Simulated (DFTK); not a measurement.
Crystal: AlIr.

```
Ir Al
1.0
     2.99455    0.00000    0.00000
     0.00000    2.99455    0.00000
     0.00000    0.00000    2.99455
Ir Al
1 1
Direct
  0.50000 0.50000 0.50000
  0.00000 0.00000 0.00000
```

The cell comes from a database or a generator and needn't be the stable form of this composition.

Base run:

```yaml
Program: DFTK 0.8.2
Functional: PBE
Potentials_or_basis: cp2k.nc.sr.pbe.v0_1.largecore.gth (PBE, GTH, large core)
Cutoff: 1034 eV
k_mesh: 9 × 9 × 9
Occupations: fermi-dirac, width 0.05 eV
Spin: no spin polarisation
```

Its results: band gap on the k mesh none (metal or under the smearing width); pressure 7.4 GPa.

Task: The run is repeated on the same cell with these changes: potentials or basis from cp2k.nc.sr.pbe.v0_1.largecore.gth (PBE, GTH, large core) to in-house norm-conserving set (PBE, scalar relativistic); cutoff from 1034 eV to 925 eV; valence electrons from 12 to 20. What comes out?

Result: Band gap on the k mesh none (metal or under the smearing width); pressure 5.0 GPa.

Caveats: GTH potentials come without recommended cutoffs, and this one wasn't checked for convergence (some runs); this set keeps more shells in the core, which shifts pressures and gaps (some runs).

Timing: of two timed runs behind this (PBE single point; inputs of 2 atoms), the shorter took 38 s of wall time and the longer 54 s, on one thread of Intel Xeon 6975P-C (Granite Rapids). Launch command: `julia --threads=1 run.jl`. The hosts were shared with other jobs, which can slow a run.
